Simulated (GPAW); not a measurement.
# Sc3In (Pm-3m) in GPAW: convergence with plane-wave cutoff (eV)

Aim: find how far plane-wave cutoff (eV) must go before the results for Sc3In settle, at LDA. This setting moves, with any that are tied to it; all else stays.

All numbers are computed with GPAW 26.7.0; they aren't measurements. Logs are shortened: lines on timing, memory, paths and dates and some standing lists are left out, and cuts for length are marked. The log counts tension as positive stress, the text compression.

## 1. The crystal as given

Symmetry: Pm-3m, No. 221, cubic system. The conventional cell has a = 4.530 Å, b = 4.530 Å, c = 4.530 Å, α = 90.00°, β = 90.00°, γ = 90.00°. In (site symmetry m-3m) has 12 Sc at 3.20 Å as nearest neighbours. Sc (site symmetry 4/mmm) is surrounded by 4 In at 3.20 Å and 8 Sc at 3.20 Å.

The cell comes from a database or a generator and needn't be the stable form of this composition.

## 2. With plane-wave cutoff (eV) 200

The input, run.py:

```python
from ase import Atoms
from ase.dft.bandgap import bandgap
from ase.io import write
from ase.units import GPa
from gpaw import GPAW, PW

atoms = Atoms(['In', 'Sc', 'Sc', 'Sc'],
              cell=[[4.5304088233, 0.0, 0.0],
                    [0.0, 4.5304088233, 0.0],
                    [0.0, 0.0, 4.5304088233]],
              scaled_positions=[[0.0, 0.0, 0.0],
                                [0.0, 0.5, 0.5],
                                [0.5, 0.0, 0.5],
                                [0.5, 0.5, 0.0]],
              pbc=True)

calc = GPAW(mode=PW(200),
            xc='LDA',
            kpts={'size': (5, 5, 5), 'gamma': True},
            occupations={'name': 'fermi-dirac', 'width': 0.05},
            nbands=42,
            convergence={'density': 1e-05, 'energy': 1e-05},
            maxiter=100,
            txt='gpaw.txt')
atoms.calc = calc
energy = atoms.get_potential_energy()
forces = atoms.get_forces()
stress = atoms.get_stress()
calc.write('gs.gpw')
write('result.traj', atoms)
print(f'Energy: {energy:.6f} eV')
print('Forces (eV/A):')
print(forces.round(4))
print('Stress (GPa):', (stress / GPa).round(3))
print('Fermi level:', round(calc.get_fermi_level(), 4), 'eV')
print(f'Gap: {bandgap(calc)[0]:.4f} eV, direct: {bandgap(calc, direct=True)[0]:.4f} eV')
```

Potentials or basis: the program's PAW data sets (release 1.2.1) made for this functional, pw.

Run with:

```bash
> OMP_NUM_THREADS=1 python run.py
```

It took 8 s on 1 thread of Intel Xeon Platinum 8259CL at 2.50GHz (Skylake/Cascade Lake), shared host; peak memory 0.14 GiB.

What came out:

| Item | Value |
| --- | --- |
| Free energy | -17.8326 eV |
| Pressure | -21.4 GPa |
| Band gap on the k mesh | none (metal or under the smearing width) |

## 3. With plane-wave cutoff (eV) 250

run.py, as its differences from that of step 2:

```diff
@@ -16,3 +16,3 @@
 
-calc = GPAW(mode=PW(200),
+calc = GPAW(mode=PW(250),
             xc='LDA',
```

Potentials or basis: the program's PAW data sets (release 1.2.1) made for this functional, pw.

Run with:

```bash
> OMP_NUM_THREADS=1 python run.py
```

Wall time 15 s (1 thread of Intel Xeon Platinum 8259CL at 2.50GHz (Skylake/Cascade Lake), shared host); peak memory 0.14 GiB.

What came out:

| Item | Value |
| --- | --- |
| Free energy | -19.2838 eV |
| Pressure | -8.8 GPa |
| Band gap on the k mesh | none (metal or under the smearing width) |

## 4. With plane-wave cutoff (eV) 300

run.py, as its differences from that of step 3:

```diff
@@ -16,3 +16,3 @@
 
-calc = GPAW(mode=PW(250),
+calc = GPAW(mode=PW(300),
             xc='LDA',
```

Run with:

```bash
> OMP_NUM_THREADS=1 python run.py
```

Run time: 14 s. Hardware: 1 thread of Intel Xeon Platinum 8259CL at 2.50GHz (Skylake/Cascade Lake), shared host; peak memory 0.15 GiB.

What came out:

| Item | Value |
| --- | --- |
| Free energy | -19.6786 eV |
| Pressure | -7.9 GPa |
| Band gap on the k mesh | none (metal or under the smearing width) |

## 5. With plane-wave cutoff (eV) 350

run.py, as its differences from that of step 4:

```diff
@@ -16,3 +16,3 @@
 
-calc = GPAW(mode=PW(300),
+calc = GPAW(mode=PW(350),
             xc='LDA',
```

Run with:

```bash
> OMP_NUM_THREADS=1 python run.py
```

Run time: 12 s. Hardware: 1 thread of Intel Xeon Platinum 8259CL at 2.50GHz (Skylake/Cascade Lake), shared host; peak memory 0.15 GiB.

What came out:

```yaml
Free_energy: -19.9712 eV
Pressure: -7.6 GPa
Band_gap_on_the_k_mesh: none (metal or under the smearing width)
```

## 6. With plane-wave cutoff (eV) 400

run.py, as its differences from that of step 5:

```diff
@@ -16,3 +16,3 @@
 
-calc = GPAW(mode=PW(350),
+calc = GPAW(mode=PW(400),
             xc='LDA',
```

Potentials or basis: the program's PAW data sets (release 1.2.1) made for this functional, pw.

Run with:

```bash
> OMP_NUM_THREADS=1 python run.py
```

Run time: 20 s. Hardware: 1 thread of Intel Xeon Platinum 8259CL at 2.50GHz (Skylake/Cascade Lake), shared host; peak memory 0.16 GiB.

What came out:

| Property | Result |
| --- | --- |
| Free energy | -20.1707 eV |
| Pressure | -6.9 GPa |
| Band gap on the k mesh | none (metal or under the smearing width) |

## 7. With plane-wave cutoff (eV) 500

run.py, as its differences from that of step 6:

```diff
@@ -16,3 +16,3 @@
 
-calc = GPAW(mode=PW(400),
+calc = GPAW(mode=PW(500),
             xc='LDA',
```

Run with:

```bash
> OMP_NUM_THREADS=1 python run.py
```

Wall time 25 s (1 thread of Intel Xeon Platinum 8259CL at 2.50GHz (Skylake/Cascade Lake), shared host); peak memory 0.18 GiB.

It converged, with:

```yaml
Free_energy: -20.3239 eV
Pressure: -5.9 GPa
Band_gap_on_the_k_mesh: none (metal or under the smearing width)
```

## 8. With plane-wave cutoff (eV) 600

run.py, as its differences from that of step 7:

```diff
@@ -16,3 +16,3 @@
 
-calc = GPAW(mode=PW(500),
+calc = GPAW(mode=PW(600),
             xc='LDA',
```

Run with:

```bash
> OMP_NUM_THREADS=1 python run.py
```

It took 38 s on 1 thread of Intel Xeon Platinum 8259CL at 2.50GHz (Skylake/Cascade Lake), shared host; peak memory 0.2 GiB.

It converged, with:

```
Free energy            : -20.3460 eV
Pressure               : -5.6 GPa
Band gap on the k mesh : none (metal or under the smearing width)
```

## 9. With plane-wave cutoff (eV) 800

run.py, as its differences from that of step 8:

```diff
@@ -16,3 +16,3 @@
 
-calc = GPAW(mode=PW(600),
+calc = GPAW(mode=PW(800),
             xc='LDA',
```

Potentials or basis: the program's PAW data sets (release 1.2.1) made for this functional, pw.

Run with:

```bash
> OMP_NUM_THREADS=1 python run.py
```

Run time: 41 s. Hardware: 1 thread of Intel Xeon Platinum 8259CL at 2.50GHz (Skylake/Cascade Lake), shared host; peak memory 0.24 GiB.

The run converged. Its results:

```yaml
Free_energy: -20.3488 eV
Pressure: -5.5 GPa
Band_gap_on_the_k_mesh: none (metal or under the smearing width)
```

## 10. With plane-wave cutoff (eV) 1000

run.py, as its differences from that of step 9:

```diff
@@ -16,3 +16,3 @@
 
-calc = GPAW(mode=PW(800),
+calc = GPAW(mode=PW(1000),
             xc='LDA',
```

Potentials or basis: the program's PAW data sets (release 1.2.1) made for this functional, pw.

Run with:

```bash
> OMP_NUM_THREADS=1 python run.py
```

gpaw.txt:

```text
__  _  _
 | _ |_)|_||  |
 |__||  | ||/\| - 26.7.0

Input parameters:
  mode=PW(ecut=1000.0),
  convergence={'density': 1e-05, 'energy': 1e-05},
  kpts=MonkhorstPack(size=(5, 5, 5), gamma=True),
  maxiter=100,
  nbands=42,
  occupations=Occupations(name='fermi-dirac', width=0.05),
  xc=XC(name='LDA')

Diagonalizing LCAO Hamiltonian
Converting LCAO to pw mode
    .----------.
   /|          |
  / |          |
 *  |          |
 |  |          |
 |Sc|          |
 |  .-Sc-------.
 | /          /
 |/     Sc   /
 In---------*

Atoms  # Å, Bohr magnetons
|   | symbol |        x |        y |        z |    initial magnetic moments |
|---|--------|----------|----------|----------|-----------------------------|
| 0 |     In | 0.000000 | 0.000000 | 0.000000 | ( 0.0000,  0.0000,  0.0000) |
| 1 |     Sc | 0.000000 | 2.265204 | 2.265204 | ( 0.0000,  0.0000,  0.0000) |
| 2 |     Sc | 2.265204 | 0.000000 | 2.265204 | ( 0.0000,  0.0000,  0.0000) |
| 3 |     Sc | 2.265204 | 2.265204 | 0.000000 | ( 0.0000,  0.0000,  0.0000) |

Unit cell  # Å
| periodic |        x |        y |        z |  lengths |    angles |
|----------|----------|----------|----------|----------|-----------|
|      yes | 4.530409 | 0.000000 | 0.000000 | 4.530409 | 90.000000 |
|      yes | 0.000000 | 4.530409 | 0.000000 | 4.530409 | 90.000000 |
|      yes | 0.000000 | 0.000000 | 4.530409 | 4.530409 | 90.000000 |

Number of symmetries: 48
Symmetry operations  # r_c * U_cc + t_c -> r_c
|    | kind |            matrix            |
|----|------|------------------------------|
|  0 |  E   |  1, 0, 0,  0, 1, 0,  0, 0, 1 |
|  1 |  σ   |  1, 0, 0,  0, 1, 0,  0, 0,-1 |
|  2 |  σ   |  1, 0, 0,  0, 0, 1,  0, 1, 0 |
|  3 |  C4  |  1, 0, 0,  0, 0, 1,  0,-1, 0 |
|  4 |  C4  |  1, 0, 0,  0, 0,-1,  0, 1, 0 |
|  5 |  σ   |  1, 0, 0,  0, 0,-1,  0,-1, 0 |
|  6 |  σ   |  1, 0, 0,  0,-1, 0,  0, 0, 1 |
|  7 |  C2  |  1, 0, 0,  0,-1, 0,  0, 0,-1 |
|  8 |  σ   |  0, 1, 0,  1, 0, 0,  0, 0, 1 |
|  9 |  C2  |  0, 1, 0,  1, 0, 0,  0, 0,-1 |
| 10 |  C3  |  0, 1, 0,  0, 0, 1,  1, 0, 0 |
| 11 |  S6  |  0, 1, 0,  0, 0, 1, -1, 0, 0 |
| 12 |  S6  |  0, 1, 0,  0, 0,-1,  1, 0, 0 |
| 13 |  C3  |  0, 1, 0,  0, 0,-1, -1, 0, 0 |
| 14 |  C4  |  0, 1, 0, -1, 0, 0,  0, 0, 1 |
| 15 |  S4  |  0, 1, 0, -1, 0, 0,  0, 0,-1 |
| 16 |  C3  |  0, 0, 1,  1, 0, 0,  0, 1, 0 |
| 17 |  S6  |  0, 0, 1,  1, 0, 0,  0,-1, 0 |
| 18 |  σ   |  0, 0, 1,  0, 1, 0,  1, 0, 0 |
| 19 |  C4  |  0, 0, 1,  0, 1, 0, -1, 0, 0 |
| 20 |  C2  |  0, 0, 1,  0,-1, 0,  1, 0, 0 |
| 21 |  S4  |  0, 0, 1,  0,-1, 0, -1, 0, 0 |
| 22 |  S6  |  0, 0, 1, -1, 0, 0,  0, 1, 0 |
| 23 |  C3  |  0, 0, 1, -1, 0, 0,  0,-1, 0 |
| 24 |  S6  |  0, 0,-1,  1, 0, 0,  0, 1, 0 |
| 25 |  C3  |  0, 0,-1,  1, 0, 0,  0,-1, 0 |
| 26 |  C4  |  0, 0,-1,  0, 1, 0,  1, 0, 0 |
| 27 |  σ   |  0, 0,-1,  0, 1, 0, -1, 0, 0 |
| 28 |  S4  |  0, 0,-1,  0,-1, 0,  1, 0, 0 |
| 29 |  C2  |  0, 0,-1,  0,-1, 0, -1, 0, 0 |
| 30 |  C3  |  0, 0,-1, -1, 0, 0,  0, 1, 0 |
| 31 |  S6  |  0, 0,-1, -1, 0, 0,  0,-1, 0 |
| 32 |  C4  |  0,-1, 0,  1, 0, 0,  0, 0, 1 |
| 33 |  S4  |  0,-1, 0,  1, 0, 0,  0, 0,-1 |
| 34 |  S6  |  0,-1, 0,  0, 0, 1,  1, 0, 0 |
| 35 |  C3  |  0,-1, 0,  0, 0, 1, -1, 0, 0 |
| 36 |  C3  |  0,-1, 0,  0, 0,-1,  1, 0, 0 |
| 37 |  S6  |  0,-1, 0,  0, 0,-1, -1, 0, 0 |
| 38 |  σ   |  0,-1, 0, -1, 0, 0,  0, 0, 1 |
| 39 |  C2  |  0,-1, 0, -1, 0, 0,  0, 0,-1 |
| 40 |  σ   | -1, 0, 0,  0, 1, 0,  0, 0, 1 |
| 41 |  C2  | -1, 0, 0,  0, 1, 0,  0, 0,-1 |
| 42 |  C2  | -1, 0, 0,  0, 0, 1,  0, 1, 0 |
| 43 |  S4  | -1, 0, 0,  0, 0, 1,  0,-1, 0 |
| 44 |  S4  | -1, 0, 0,  0, 0,-1,  0, 1, 0 |
| 45 |  C2  | -1, 0, 0,  0, 0,-1,  0,-1, 0 |
| 46 |  C2  | -1, 0, 0,  0,-1, 0,  0, 0, 1 |
| 47 |  i   | -1, 0, 0,  0,-1, 0,  0, 0,-1 |

BZ-sampling:
  Number of BZ points: 125
  Number of IBZ points: 10

  Monkhorst-Pack size: [5, 5, 5]
  Monkhorst-Pack shift: [0, 0, 0]

K-points  # in reciprocal-cell coordinates
|   |                                coordinates |     weight |
|---|--------------------------------------------|------------|
| 0 | (  0.00000000,   0.00000000,   0.00000000) | 0.00800000 |
| 1 | (  0.20000000,   0.00000000,   0.00000000) | 0.04800000 |
| 2 | (  0.20000000,   0.20000000,   0.00000000) | 0.09600000 |
| 3 | (  0.20000000,   0.20000000,   0.20000000) | 0.06400000 |
| 4 | (  0.40000000,   0.00000000,   0.00000000) | 0.04800000 |
| 5 | (  0.40000000,   0.20000000,   0.00000000) | 0.19200000 |
| 6 | (  0.40000000,   0.20000000,   0.20000000) | 0.19200000 |
| 7 | (  0.40000000,   0.40000000,   0.00000000) | 0.09600000 |
| 8 | (  0.40000000,   0.40000000,   0.20000000) | 0.19200000 |
| 9 | (  0.40000000,   0.40000000,   0.40000000) | 0.06400000 |

Plane wave coefficients: 6703
Cutoff: 1000.0 eV

Spin-components: 1 (collinear spins)
Bands:           42
Projectors:      24
Spin-degeneracy: 2
Datatype:        complex128

Parallelization:
  kpt:    1
  domain: 1
  band:   1

Density:
  Valence electrons: 46.0
  Components: 1
  Grid points: [35 35 35]
  Charge: 0.0  # |e|

Potential:
  Grid points: [35 35 35]

species:
  In:
    name:    Indium
    Z:       49.0
    valence: 13
    core:    36
    charge:  0.0  # [|e|]
    compensation charges:
      type: gauss
      rc: 0.36  # [Å]
      lmax: 2
    cutoffs:
      filter: 2.09  # [Å]
      core: 2.48  # [Å]
    projectors
    | kind |    occ | energy [eV] | rcut [Å] |
    |------|--------|-------------|----------|
    |   5s |  2.000 |      -8.474 |    1.185 |
    |   5p |  1.000 |      -2.700 |    1.244 |
    |   4d | 10.000 |     -18.723 |    1.148 |
    |    s |        |      18.738 |    1.185 |
    |    p |        |      24.512 |    1.244 |
    |    d |        |       8.489 |    1.148 |

    Using partial waves for In as LCAO basis

  Sc:
    name:    Scandium
    Z:       21.0
    valence: 11
    core:    10
    charge:  0.0  # [|e|]
    compensation charges:
      type: gauss
      rc: 0.39  # [Å]
      lmax: 2
    cutoffs:
      filter: 2.14  # [Å]
      core: 1.08  # [Å]
    projectors
    | kind |    occ | energy [eV] | rcut [Å] |
    |------|--------|-------------|----------|
    |   3s |  2.000 |     -54.706 |    1.228 |
    |   4s |  2.000 |      -4.292 |    1.228 |
    |   3p |  6.000 |     -33.568 |    1.281 |
    |   4p |  0.000 |      -1.520 |    1.281 |
    |   3d |  1.000 |      -3.425 |    1.196 |
    |    d |        |      23.786 |    1.196 |

    Using partial waves for Sc as LCAO basis

Reference energy: -222059.175059  # eV

eigensolver:
  PPCG
  Converge bands: occupied
  niter=2

density mixing:
  MSR1-Mixer
  Pratt-step length: 0.05
  Maximum mixing coefficient: 0.75
  Old densities: 10
  SVD Regularization: 0.005
  Good broyden scale: 1.0
  Trust region scale: 1.0
  Backstep threshold: 4.0
  History deletion threshold: 6.0
  Fourier metric: weight=20.0, sigma=0.015

occupation numbers:
  Fermi-Dirac:
    width: 0.0500  # eV

poisson solver:
  ecut: 8000.0  # eV

xc functional:
  name: None

convergence criteria:
- Maximum integral of absolute [dens]ity change: 1e-05 electrons / valence electron
- Maximum [total energy] change in last 3 cyles: 1e-05 eV / valence electron
- Maximum integral of absolute [eigenst]ate change: 4e-08 eV^2 / valence electron
maximum number of iterations: 100

SCF iterations
|iter     | |      energy | eigst |  dens |
|---------|-|-------------|-------|-------|
|iter:   1| |  -20.641783 | +0.40 |       |
|iter:   2| |  -20.599013 | -0.64 | -1.39 |
|iter:   3| |  -20.330134 | -1.19 | -1.42 |
|iter:   4| |  -20.316358 | -1.86 | -1.97 |
|iter:   5| |  -20.308080 | -2.60 | -2.16 |
|iter:   6| |  -20.308672 | -3.43 | -2.48 |
|iter:   7| |  -20.308671 | -4.29 | -3.86 |
|iter:   8| |  -20.308674c| -5.35 | -4.47 |
|iter:   9| |  -20.308673c| -6.05 | -4.95 |
|iter:  10| |  -20.308674c| -6.89 | -4.92 |
|iter:  11| |  -20.308674c| -7.65c| -5.91c|

Converged in 11 steps
Energy contributions relative to reference atoms: (reference = -222059.175059)

Energy contributions:
  Kinetic:           0.034804
  Coulomb:           1.576585
  Zero:              0.718015
  External:          0.000000
  Xc:              -22.597497
  Entropy:          -0.081161
  Spinorbit:         0.000000
  ----------------------------
  Free energy:     -20.349254
  Extrapolated:    -20.308674

dipole moment: (-27.619365, -27.619365, -27.619365)  # |e|*Ang

Fermi level: 6.447
Eigenvalues  # (at kpt = [0.000, 0.000, 0.000])
| band index |      eig [eV] | occ [0-2] |
|------------|---------------|-----------|
|          0 |       -42.687 |     2.000 |
|        ... |               |           |
|         16 |        -7.316 |     2.000 |
|         17 |        -0.837 |     2.000 |
|         18 |         4.013 |     2.000 |
|         19 |         5.680 |     2.000 |
|         20 |         5.680 |     2.000 |
|         21 |         6.136 |     1.996 |
[... 8 lines left out ...]
|         30 |         9.597 |     0.000 |
|         31 |         9.597 |     0.000 |
|        ... |               |           |
|         41 |        14.112 |     0.000 |

No gap
No difference between direct/indirect transitions

Forces  # eV/Ang
|        x |        y |        z |
|----------|----------|----------|
| -0.00000 | -0.00000 | -0.00000 |  # In   0
| -0.00000 |  0.00000 |  0.00000 |  # Sc   1
| -0.00000 |  0.00000 |  0.00000 |  # Sc   2
|  0.00000 |  0.00000 | -0.00000 |  # Sc   3

Stress tensor  # eV/Ang^3
|         x |         y |        z |
|-----------|-----------|----------|
|  0.034591 | -0.000000 | 0.000000 |
| -0.000000 |  0.034591 | 0.000000 |
|  0.000000 |  0.000000 | 0.034591 |

# Writing to gs.gpw (mode='')
```

Wall time 74 s (1 thread of Intel Xeon Platinum 8259CL at 2.50GHz (Skylake/Cascade Lake), shared host); peak memory 0.3 GiB.

Results:

| Item | Value |
| --- | --- |
| Free energy | -20.3493 eV |
| Pressure | -5.5 GPa |
| Band gap on the k mesh | none (metal or under the smearing width) |

## 11. Summary

| plane-wave cutoff (eV) | energy less the tightest run, at zero smearing (meV/atom) | pressure (GPa) | SCF cycles | CPU time (s) | peak memory (GiB) |
| --- | --- | --- | --- | --- | --- |
| 200 | 629.15 | -21.45 | 10 | 8 | 0.14 |
| 250 | 266.37 | -8.80 | 12 | 15 | 0.14 |
| 300 | 167.66 | -7.86 | 13 | 14 | 0.15 |
| 350 | 94.49 | -7.59 | 11 | 12 | 0.15 |
| 400 | 44.64 | -6.93 | 11 | 20 | 0.16 |
| 500 | 6.34 | -5.86 | 12 | 25 | 0.18 |
| 600 | 0.82 | -5.58 | 12 | 38 | 0.2 |
| 800 | 0.12 | -5.55 | 11 | 41 | 0.24 |
| 1000 | 0.00 | -5.54 | 11 | 74 | 0.3 |

Against the tightest run, the energy stays within 1 meV/atom from 600 on; the pressure stays within 0.1 GPa from 600 on. The tightest run that finished is the yardstick and may itself not be fully converged.
